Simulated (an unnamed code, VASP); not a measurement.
# HgSe in VASP and in the unnamed code

File INCAR:

```
SYSTEM = HgSe
PREC = Accurate ; ENCUT = 600
EDIFF = 1E-6 ; ISMEAR = -1
SIGMA = 0.05 ; LREAL = .FALSE.
LASPH = .TRUE. ; NELM = 60
ALGO = Normal ; ISIF = 3
LWAVE = .FALSE. ; LCHARG = .FALSE.
GGA = PE ; IVDW = 13
IBRION = 2 ; NSW = 40
EDIFFG = -0.01
```

KPOINTS

```
regular mesh
0
G
  8 8 8
  0 0 0
```

Contents of POSCAR:

```
HgSe
1.0
    0.0000000000      3.0390000000      3.0390000000
    3.0390000000      0.0000000000      3.0390000000
    3.0390000000      3.0390000000      0.0000000000
Hg Se
1 1
Direct
    0.0000000000      0.0000000000      0.0000000000
    0.7500000000      0.7500000000      0.7500000000
```

input.yaml

```yaml
crystal:
  lattice:
    - [0.0, 3.039, 3.039]
    - [3.039, 0.0, 3.039]
    - [3.039, 3.039, 0.0]
  atoms:
    - { symbol: Hg, position: [0.0, 0.0, 0.0] }
    - { symbol: Se, position: [0.75, 0.75, 0.75] }
hamiltonian:
  xc: pbe
  pseudopotentials: { kind: paw }
  dispersion: d4
kpoints:
  mp_grid: { grid: [8, 8, 8] }
scf:
  occupations: { method: fermi_dirac, width: 0.05 }
output:
  forces: true
  stress: true
relax:
  f_tol: 0.01
  max_steps: 40
  cell: { stress_tol: 0.05 }
```

Alike in both runs: task relaxation of cell and atoms; functional PBE; dispersion D4; k mesh 8 × 8 × 8; occupations fermi-dirac, width 0.05 eV; no spin polarisation.

|  | VASP | unnamed code |
| --- | --- | --- |
| version | VASP 6.6.1 | unnamed code |
| potentials or method | VASP PAW PBE potentials, release 64 (Hg, Se) | unnamed-code PAW |
| plane-wave cutoff (eV) | 600 | 420 |
| valence electrons in the cell | 18 | 36 |

The unnamed code gave:

```
relaxed volume (Å³/atom)                                     : 29.41
relaxed cell length with the largest relative difference (Å) : 4.365
energy change over the relaxation (meV/atom)                 : -10
```

Q: Estimate VASP's values.

A: Relaxed volume (Å³/atom): 29.55; relaxed cell length with the largest relative difference (Å): 4.372; energy change over the relaxation (meV/atom): -13.

The two sets of potentials don't hold the same shells in valence.

Caveats: pairwise dispersion overbinds metals, which lowers pressure and volume (VASP); the plane-wave basis is chosen anew once the cell has moved, so the energies of steps on either side of that aren't comparable (unnamed code). Zero-point motion and thermal expansion aren't in these numbers. The runs have no spin-orbit coupling, so splittings on Hg are missing.

How long it took:

- unnamed code: 19 s of wall time on 2 threads of an Intel Xeon at 2.5 GHz (Skylake/Cascade Lake), started by `dft run input.yaml --threads 2 --pin off --max-ram 5632MiB --backend cpu --events-out ev --progress --plain --runs-dir out`.

Each run was timed once on a shared host, so it is rough. The unnamed code's time covers its whole relaxation, of 5 steps. The unnamed code was a development build.
